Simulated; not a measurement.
Runs of the program on LaBi. Symmetry: Fm-3m, No. 225, cubic system. Conventional cell: a = 6.565 Å, b = 6.565 Å, c = 6.565 Å, α = 90.00°, β = 90.00°, γ = 90.00°. Bi (site symmetry m-3m) has 6 La at 3.28 Å as nearest neighbours. Around La (site symmetry m-3m) lie 6 Bi at 3.28 Å.

```csv
task,level,cell,k mesh,cutoff (eV),points for each segment of the path,mesh quality,gap on the mesh (eV),pressure (GPa)
single point,HF,as given,4 × 4 × 4,420,-,not flagged,(a),9.4
single point,r2SCANh,as given,4 × 4 × 4,500,-,coarse,none,2.3
single point,r2SCAN50,as given,4 × 4 × 4,500,-,not flagged,1.13,2.3
band structure,HSE06,as given,4 × 4 × 4,420,4,coarse,none,1.7
relaxation of cell and atoms,RPBE+D3(BJ),relaxed,7 × 7 × 7,420,-,not flagged,-,0.0
```

Alike in all rows: potentials or basis built-in PAW; no spin polarisation; smearing fermi-dirac 0.05 eV.

Problem. Fill in the values left out.

Solution. (a) 3.54.

Caveats: some runs use coarse meshes; the PAW data sets come from PBE, with cores solved anew for the run's functional, which leaves a small shift of forces and pressure; the magnetic or orbital state may not be the lowest (some runs); the thresholds are loose for stress (some runs); spin-orbit coupling is left out, which moves the levels of the heavy elements (some runs); spin-orbit coupling is left out, which as a rule narrows the gap of such compounds by several tenths of an eV (some runs); the plane-wave basis is chosen anew once the cell has moved, so the energies of steps on either side of that aren't comparable (some runs).

A k mesh can miss the band edges, and the runs leave out spin-orbit coupling on Bi, La.

A gap of «none» marks a metal or a gap under the smearing width.

Runs at the PBE level aren't shown here.

Wall-clock times with 2 atoms in the input: RPBE+D3(BJ) cell relaxation, 6.8 s; r2SCANh single point, 24 s; HF single point, 36 s; r2SCAN50 single point, 56 s; HSE06 band structure, 3.2 min. They ran on 2 threads of Arm Neoverse V1. Launch command: `dft run input.yaml --threads 2 --pin off --max-ram 5632MiB --backend cpu --events-out ev --progress --plain --runs-dir out`. Each time covers all that its run computed. The hosts were shared with other jobs. The program was a development build.
